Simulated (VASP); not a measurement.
# Nb2AsC under changes of volume

One of the cells (14.850 Å³/atom); the others are scaled copies at fixed shape and fractional positions:

```xyz
8
Lattice="3.3795 0.0000 0.0000 -1.6897 2.9267 0.0000 0.0000 0.0000 12.0110" Properties=species:S:1:pos:R:3 pbc="T T T"
Nb    0.0000    1.9511    1.1370
Nb    1.6897    0.9756    7.1425
Nb    1.6897    0.9756   10.8739
Nb    0.0000    1.9511    4.8685
As    0.0000    1.9511    9.0082
As    1.6897    0.9756    3.0027
C     0.0000    0.0000    0.0000
C     0.0000    0.0000    6.0055
```

The cell comes from a database or a generator and needn't be the stable form of this composition.

```yaml
Program: VASP 6.6.1
Functional: PBEsol
Potentials_or_basis: VASP PAW PBE potentials, release 64 (Nb_sv, As, C)
Cutoff: 520 eV
k_mesh: 9 × 9 × 3
Occupations: fermi-dirac, width 0.05 eV
Spin: no spin polarisation
```

| volume (Å³/atom) | energy over the lowest point (meV/atom) | pressure (GPa) | largest force (eV/Å) |
| --- | --- | --- | --- |
| 13.685 | 6.60 | 6.2 | 0.010 |
| 13.976 | 0.00 | 1.0 | 0.130 |
| 14.267 | 2.43 | -3.7 | 0.261 |
| 14.850 | 30.69 | -11.7 | 0.496 |
| 15.141 | 54.93 | -15.0 | 0.602 |
| 15.432 | ? | ? | ? |

**Question.** What does the run at 15.432 Å³/atom give?

**Answer.** Energy over the lowest point 84.97 meV/atom; pressure -18.1 GPa; largest force 0.701 eV/Å.

Worked out: A Birch-Murnaghan fit of order 3 (a polynomial in V^(-2/3)) to the other rows has its minimum at 14.04 Å³/atom with B0 = V·E''(V) = 233 GPa and B' = 4.3 at fixed shape and positions, which overstates the stiffness. It gives 84.98 meV/atom at 15.432 Å³/atom, against the run's 84.97, and -dE/dV = -18.0 GPa, against -18.1.

Energies are extrapolated to zero smearing.

Caveats: the PAW data sets were made with another functional, which shifts forces and pressure a little.

Cost: 6 timed runs behind this (PBEsol equation of state; inputs of 8 atoms) took 1.8 to 2.7 min of wall time each (median 2.5 min), on 2 MPI ranks of Intel Xeon Platinum 8375C (Ice Lake). Launch command: `mpirun -np 2 vasp_std > vasp.out`. The hosts were shared, so the times are rough.
